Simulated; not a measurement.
## BW: the effect of functional

The system is BW.

```
W B
1.0
     1.61191   -4.32430    0.00000
     1.61191    4.32430    0.00000
     0.00000    0.00000    3.15583
W B
2 2
Direct
  0.14461 0.85539 0.25000
  0.85539 0.14461 0.75000
  0.43898 0.56102 0.25000
  0.56102 0.43898 0.75000
```

The cell comes from a database or a generator and needn't be the stable form of this composition.

The cell isn't the ideal one: volume scaled by 1.06.

Alike in all runs:

| Property | Result |
| --- | --- |
| Program | unnamed code |
| Task | single point |
| Potentials or basis | built-in PAW |
| k mesh | 9 × 9 × 9 |
| Occupations | fermi-dirac, width 0.05 eV |
| Spin | no spin polarisation |

```tsv
functional	cutoff	pressure (GPa)	largest force (eV/Å)
LDA	420 eV (not typed: the program's choice for these potentials)	-27.1	0.18
PBEsol	420 eV (not typed: the program's choice for these potentials)	-21.7	0.15
r2SCAN	500 eV (not typed: the program's choice for these potentials)	?	?
```

Q: What does the run with functional r2SCAN give?

A: Pressure -19.5 GPa; largest force 0.16 eV/Å.

Caveats: the PAW data sets come from PBE, with cores solved anew for the run's functional, which leaves a small shift of forces and pressure.

Runs at the PBE level aren't shown here.

Wall time of the runs with 4 atoms in the input: PBEsol single point, 4.8 s; LDA single point, 4.8 s; r2SCAN single point, 16 s. They ran on one thread of Intel Xeon at 2.3 GHz. This isn't a like-for-like benchmark. The hosts were shared, so the times are rough. The program was a development build.
